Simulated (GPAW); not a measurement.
# GaSb (P6_3mc) in GPAW: convergence with convergence criteria

Aim: find how far convergence criteria must go before the results for GaSb settle, at PBE. This setting moves, with any that are tied to it; all else stays.

All numbers are computed with GPAW 26.7.0; they aren't measurements. Logs are shortened: lines on timing, memory, paths and dates and some standing lists are left out, and cuts for length are marked. The log counts tension as positive stress, the text compression.

## Step 1: The structure

Symmetry: P6_3mc, No. 186, hexagonal system. The conventional cell has a = 4.321 Å, b = 4.321 Å, c = 7.133 Å, α = 90.00°, β = 90.00°, γ = 120.00°. Sb (site symmetry 3m) is surrounded by 4 Ga at 2.65 to 2.66 Å. Around Ga (site symmetry 3m) lie 4 Sb at 2.65 to 2.66 Å.

Measurements of this composition are mostly on another form, of space group No. 216.

## Step 2: With convergence criteria density=0.001 energy=0.01 eigenstates=0.0001

The input, run.py:

```python
from ase.dft.bandgap import bandgap
from ase.io import read, write
from ase.units import GPa
from gpaw import GPAW, PW

atoms = read('POSCAR')

calc = GPAW(mode=PW(600),
            xc='PBE',
            kpts={'size': (5, 5, 3), 'gamma': True},
            occupations={'name': 'fermi-dirac', 'width': 0.05},
            nbands=31,
            convergence={'density': 0.001, 'energy': 0.01, 'eigenstates': 0.0001},
            maxiter=100,
            txt='gpaw.txt')
atoms.calc = calc
energy = atoms.get_potential_energy()
forces = atoms.get_forces()
stress = atoms.get_stress()
calc.write('gs.gpw')
write('result.traj', atoms)
print(f'Energy: {energy:.6f} eV')
print('Forces (eV/A):')
print(forces.round(4))
print('Stress (GPa):', (stress / GPa).round(3))
print('Fermi level:', round(calc.get_fermi_level(), 4), 'eV')
print(f'Gap: {bandgap(calc)[0]:.4f} eV, direct: {bandgap(calc, direct=True)[0]:.4f} eV')
```

The input, POSCAR:

```
GaSb
1.0
    4.3205190237      0.0000000000      0.0000000000
   -2.1602595118      3.7416792320      0.0000000000
    0.0000000000      0.0000000000      7.1329654700
Sb Ga
2 2
Direct
    0.3333333333      0.6666666667      0.3742169200
    0.6666666667      0.3333333333      0.8742169200
    0.3333333333      0.6666666667      0.0006830800
    0.6666666667      0.3333333333      0.5006830800
```

Potentials or basis: GPAW PAW data sets (gpaw-data 1.2.1), pw.

Started as:

```
$ OMP_NUM_THREADS=1 python run.py
```

gpaw.txt:

```text
__  _  _
 | _ |_)|_||  |
 |__||  | ||/\| - 26.7.0

Input parameters:
  mode=PW(ecut=600.0),
  convergence={'density': 0.001, 'energy': 0.01, 'eigenstates': 0.0001},
  kpts=MonkhorstPack(size=(5, 5, 3), gamma=True),
  maxiter=100,
  nbands=31,
  occupations=Occupations(name='fermi-dirac', width=0.05),
  xc=XC(name='PBE')

Diagonalizing LCAO Hamiltonian
Converting LCAO to pw mode

            Sb

        Sb  Ga

        Ga

Atoms  # Å, Bohr magnetons
|   | symbol |         x |        y |        z |    initial magnetic moments |
|---|--------|-----------|----------|----------|-----------------------------|
| 0 |     Sb | -0.000000 | 2.494453 | 2.669276 | ( 0.0000,  0.0000,  0.0000) |
| 1 |     Sb |  2.160260 | 1.247226 | 6.235759 | ( 0.0000,  0.0000,  0.0000) |
| 2 |     Ga | -0.000000 | 2.494453 | 0.004872 | ( 0.0000,  0.0000,  0.0000) |
| 3 |     Ga |  2.160260 | 1.247226 | 3.571355 | ( 0.0000,  0.0000,  0.0000) |

Unit cell  # Å
| periodic |         x |        y |        z |  lengths |     angles |
|----------|-----------|----------|----------|----------|------------|
|      yes |  4.320519 | 0.000000 | 0.000000 | 4.320519 |  90.000000 |
|      yes | -2.160260 | 3.741679 | 0.000000 | 4.320519 |  90.000000 |
|      yes |  0.000000 | 0.000000 | 7.132965 | 7.132965 | 120.000000 |

Number of symmetries: 6
Symmetry operations  # r_c * U_cc + t_c -> r_c
|   | kind |            matrix            |
|---|------|------------------------------|
| 0 |  σ   |  1, 1, 0,  0,-1, 0,  0, 0, 1 |
| 1 |  E   |  1, 0, 0,  0, 1, 0,  0, 0, 1 |
| 2 |  C3  |  0, 1, 0, -1,-1, 0,  0, 0, 1 |
| 3 |  σ   |  0,-1, 0, -1, 0, 0,  0, 0, 1 |
| 4 |  σ   | -1, 0, 0,  1, 1, 0,  0, 0, 1 |
| 5 |  C3  | -1,-1, 0,  1, 0, 0,  0, 0, 1 |

BZ-sampling:
  Number of BZ points: 75
  Number of IBZ points: 12

  Monkhorst-Pack size: [5, 5, 3]
  Monkhorst-Pack shift: [0, 0, 0]

K-points  # in reciprocal-cell coordinates
|     |                                coordinates |     weight |
|-----|--------------------------------------------|------------|
|   0 | (  0.00000000,   0.00000000,   0.00000000) | 0.01333333 |
|   1 | (  0.00000000,   0.00000000,   0.33333333) | 0.02666667 |
|   2 | (  0.20000000,   0.00000000,  -0.33333333) | 0.08000000 |
|   3 | (  0.20000000,   0.00000000,   0.00000000) | 0.08000000 |
|   4 | (  0.20000000,   0.00000000,   0.33333333) | 0.08000000 |
|   5 | (  0.40000000,  -0.20000000,   0.00000000) | 0.08000000 |
|   6 | (  0.40000000,  -0.20000000,   0.33333333) | 0.16000000 |
|   7 | (  0.40000000,   0.00000000,  -0.33333333) | 0.08000000 |
|   8 | (  0.40000000,   0.00000000,   0.00000000) | 0.08000000 |
|   9 | (  0.40000000,   0.00000000,   0.33333333) | 0.08000000 |
| ... |                                            |            |
|  11 | (  0.40000000,   0.40000000,   0.33333333) | 0.16000000 |

Plane wave coefficients: 3863
Cutoff: 600.0 eV

Spin-components: 1 (collinear spins)
Bands:           31
Projectors:      22
Spin-degeneracy: 2
Datatype:        complex128

Parallelization:
  kpt:    1
  domain: 1
  band:   1

Density:
  Valence electrons: 36.0
  Components: 1
  Grid points: [25 25 42]
  Charge: 0.0  # |e|

Potential:
  Grid points: [25 25 42]

species:
  Sb:
    name:    Antimony
    Z:       51.0
    valence: 15
    core:    36
    charge:  0.0  # [|e|]
    compensation charges:
      type: gauss
      rc: 0.36  # [Å]
      lmax: 2
    cutoffs:
      filter: 2.23  # [Å]
      core: 2.23  # [Å]
    projectors
    | kind |    occ | energy [eV] | rcut [Å] |
    |------|--------|-------------|----------|
    |   5s |  2.000 |     -12.815 |    1.154 |
    |   5p |  3.000 |      -4.830 |    1.233 |
    |   4d | 10.000 |     -33.514 |    1.196 |
    |    s |        |      14.396 |    1.154 |
    |    p |        |      22.381 |    1.233 |
    |    d |        |      -6.303 |    1.196 |

    Using partial waves for Sb as LCAO basis

  Ga:
    name:    Gallium
    Z:       31.0
    valence: 3
    core:    28
    charge:  0.0  # [|e|]
    compensation charges:
      type: gauss
      rc: 0.37  # [Å]
      lmax: 2
    cutoffs:
      filter: 2.06  # [Å]
      core: 4.17  # [Å]
    projectors
    | kind |    occ | energy [eV] | rcut [Å] |
    |------|--------|-------------|----------|
    |   4s |  2.000 |      -8.945 |    1.164 |
    |   4p |  1.000 |      -2.580 |    1.164 |
    |    s |        |      18.266 |    1.164 |
    |    p |        |      24.631 |    1.164 |
    |    d |        |       0.000 |    1.164 |

    Using partial waves for Ga as LCAO basis

Reference energy: -458332.459554  # eV

eigensolver:
  PPCG
  Converge bands: occupied
  niter=2

density mixing:
  MSR1-Mixer
  Pratt-step length: 0.05
  Maximum mixing coefficient: 0.75
  Old densities: 10
  SVD Regularization: 0.005
  Good broyden scale: 1.0
  Trust region scale: 1.0
  Backstep threshold: 4.0
  History deletion threshold: 6.0
  Fourier metric: weight=20.0, sigma=0.015

occupation numbers:
  Fermi-Dirac:
    width: 0.0500  # eV

poisson solver:
  ecut: 4800.0  # eV

xc functional:
  name: PBE with 2 nearest neighbor stencil

convergence criteria:
- Maximum integral of absolute [dens]ity change: 0.001 electrons / valence electron
- Maximum [total energy] change in last 3 cyles: 0.01 eV / valence electron
- Maximum integral of absolute [eigenst]ate change: 0.0001 eV^2 / valence electron
maximum number of iterations: 100

SCF iterations
|iter     | |      energy | eigst |  dens |
|---------|-|-------------|-------|-------|
|iter:   1| |  -15.209872 | +0.33 |       |
|iter:   2| |  -15.217163 | -2.02 | -1.28 |
|iter:   3| |  -15.177984c| -2.42 | -1.31 |
|iter:   4| |  -15.182653c| -3.09 | -1.85 |
|iter:   5| |  -15.183577c| -4.04c| -2.55 |
|iter:   6| |  -15.183882c| -4.60c| -2.93 |
|iter:   7| |  -15.183862c| -5.05c| -3.52c|

Converged in 7 steps
Energy contributions relative to reference atoms: (reference = -458332.459554)

Energy contributions:
  Kinetic:          23.481796
  Coulomb:         -20.551209
  Zero:              0.391216
  External:          0.000000
  Xc:              -18.504178
  Entropy:          -0.002973
  Spinorbit:         0.000000
  ----------------------------
  Free energy:     -15.185349
  Extrapolated:    -15.183862

dipole moment: (0.000006, -0.000078, -12.942570)  # |e|*Ang

Fermi level: 4.967
Eigenvalues  # (at kpt = [0.000, 0.000, 0.000])
| band index |      eig [eV] | occ [0-2] |
|------------|---------------|-----------|
|          0 |       -23.913 |     2.000 |
|        ... |               |           |
|         11 |        -5.049 |     2.000 |
|         12 |        -1.487 |     2.000 |
|         13 |         3.670 |     2.000 |
|         14 |         3.670 |     2.000 |
|         15 |         4.699 |     1.991 |
|         16 |         4.927 |     1.385 |
[... 8 lines left out ...]
|         25 |        10.533 |     0.000 |
|         26 |        11.726 |     0.000 |
|        ... |               |           |
|         30 |        13.543 |     0.000 |

No gap
No difference between direct/indirect transitions

Forces  # eV/Ang
|        x |        y |        z |
|----------|----------|----------|
| -0.00000 |  0.00000 | -0.01935 |  # Sb   0
|  0.00000 | -0.00000 | -0.00102 |  # Sb   1
| -0.00000 |  0.00000 |  0.01175 |  # Ga   2
|  0.00000 |  0.00000 |  0.00864 |  # Ga   3

Stress tensor  # eV/Ang^3
|         x |         y |         z |
|-----------|-----------|-----------|
| -0.013520 |  0.000000 |  0.000000 |
|  0.000000 | -0.013520 |  0.000000 |
|  0.000000 |  0.000000 | -0.011473 |

# Writing to gs.gpw (mode='')
```

stdout:

```text
Energy: -15.183862 eV
Forces (eV/A):
[[-0.      0.     -0.0194]
 [ 0.     -0.     -0.001 ]
 [-0.      0.      0.0118]
 [ 0.      0.      0.0086]]
Stress (GPa): [-2.166 -2.166 -1.838  0.     0.     0.   ]
Fermi level: 4.9671 eV
Gap: 0.0000 eV, direct: 0.0000 eV
```

Wall time 17 s (1 thread of Arm Neoverse V2, shared host); peak memory 0.2 GiB.

Results:

| Item | Value |
| --- | --- |
| Free energy | -15.1853 eV |
| Pressure | 2.1 GPa |
| Largest force | 0.019 eV/Å |
| Band gap on the k mesh | none (metal or under the smearing width) |

## Step 3: With convergence criteria default

Changes to run.py since step 2:

```diff
@@ -12,3 +12,2 @@
             nbands=31,
-            convergence={'density': 0.001, 'energy': 0.01, 'eigenstates': 0.0001},
             maxiter=100,
```

POSCAR is that of step 2.

Potentials or basis: GPAW PAW data sets (gpaw-data 1.2.1), pw.

Started as:

```
$ OMP_NUM_THREADS=1 python run.py
```

It took 22 s on 1 thread of Arm Neoverse V2, shared host; peak memory 0.2 GiB.

The run converged. Its results:

* Free energy: -15.1854 eV
* Pressure: 2.0 GPa
* Largest force: 0.008 eV/Å
* Band gap on the k mesh: none (metal or under the smearing width)

## Step 4: With convergence criteria density=1e-05 energy=1e-05

Changes to run.py since step 3:

```diff
@@ -12,2 +12,3 @@
             nbands=31,
+            convergence={'density': 1e-05, 'energy': 1e-05},
             maxiter=100,
```

POSCAR is that of step 3.

Started as:

```
$ OMP_NUM_THREADS=1 python run.py
```

It took 26 s on 1 thread of Arm Neoverse V2, shared host; peak memory 0.2 GiB.

It converged, with:

| Quantity | Value |
| --- | --- |
| Free energy | -15.1854 eV |
| Pressure | 2.0 GPa |
| Largest force | 0.008 eV/Å |
| Band gap on the k mesh | none (metal or under the smearing width) |

## Step 5: With convergence criteria density=1e-05 forces=0.0001

Changes to run.py since step 4:

```diff
@@ -12,3 +12,3 @@
             nbands=31,
-            convergence={'density': 1e-05, 'energy': 1e-05},
+            convergence={'density': 1e-05, 'forces': 0.0001},
             maxiter=100,
```

POSCAR is that of step 4.

Started as:

```
$ OMP_NUM_THREADS=1 python run.py
```

Wall time 27 s (1 thread of Arm Neoverse V2, shared host); peak memory 0.2 GiB.

Results (log left out):

| Property | Result |
| --- | --- |
| Free energy | -15.1854 eV |
| Pressure | 2.0 GPa |
| Largest force | 0.008 eV/Å |
| Band gap on the k mesh | none (metal or under the smearing width) |

## Step 6: With convergence criteria density=1e-06 energy=1e-06 eigenstates=1e-10

Changes to run.py since step 5:

```diff
@@ -12,3 +12,3 @@
             nbands=31,
-            convergence={'density': 1e-05, 'forces': 0.0001},
+            convergence={'density': 1e-06, 'energy': 1e-06, 'eigenstates': 1e-10},
             maxiter=100,
```

POSCAR is that of step 5.

Potentials or basis: GPAW PAW data sets (gpaw-data 1.2.1), pw.

Started as:

```
$ OMP_NUM_THREADS=1 python run.py
```

It took 28 s on 1 thread of Arm Neoverse V2, shared host; peak memory 0.2 GiB.

It converged, with:

```yaml
Free_energy: -15.1854 eV
Pressure: 2.0 GPa
Largest_force: 0.008 eV/Å
Band_gap_on_the_k_mesh: none (metal or under the smearing width)
```

## Step 7: The series at a glance

```csv
convergence criteria,"energy less the tightest run, at zero smearing (meV/atom)",largest force (eV/Å),SCF cycles,CPU time (s),peak memory (GiB)
density=0.001 energy=0.01 eigenstates=0.0001,0.00,0.019,7,17,0.2
default,0.00,0.008,9,22,0.2
density=1e-05 energy=1e-05,0.00,0.008,11,26,0.2
density=1e-05 forces=0.0001,0.00,0.008,12,27,0.2
density=1e-06 energy=1e-06 eigenstates=1e-10,0.00,0.008,12,28,0.2
```

Against the tightest run, the energy stays within 1 meV/atom from density=0.001 energy=0.01 eigenstates=0.0001 on; the largest force stays within 0.005 eV/Å from default on. The tightest run that finished is the yardstick and may itself not be fully converged.
